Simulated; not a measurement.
Layered crystal of TiS₂, relaxed:

```
Ti S
1.0
     3.35906    0.00000    0.00000
    -1.67953    2.90903    0.00000
     0.00000    0.00000   16.54429
Ti S
3 6
Cartesian
  0.0000 1.9394 8.2721
  0.0000 1.9394 13.7874
  0.0000 1.9394 2.7569
  1.6795 0.9697 9.7010
  1.6795 0.9697 15.2163
  1.6795 0.9697 4.1858
  0.0000 0.0000 12.3585
  0.0000 0.0000 1.3280
  0.0000 0.0000 6.8433
```

All numbers below come from an electronic-structure code, DFT PBE+D3(BJ), scalar-relativistic, plane waves, PAW. Plane waves to 420 eV, a k mesh through Γ of 12×12×2 on the computed 9-atom cell and Gaussian smearing (0.10 eV); no spin polarisation.

(1) What does it cost to take out one layer and relax it free-standing?

Gaps are read on the k meshes alone.

## Answers

(1) 33.7 meV/Å² (110 meV/atom). The layer's area changes by +0.7 %. The layer is isolated along c and computed on a 15×15×1 mesh.

Of two of the runs behind this (PBE+D3(BJ) cell relaxation), the shorter needed 12 s of wall time and the longer 27 s, on 2 threads of Intel Xeon 6975P-C (Granite Rapids), where recorded. Some shared hosts; development build.
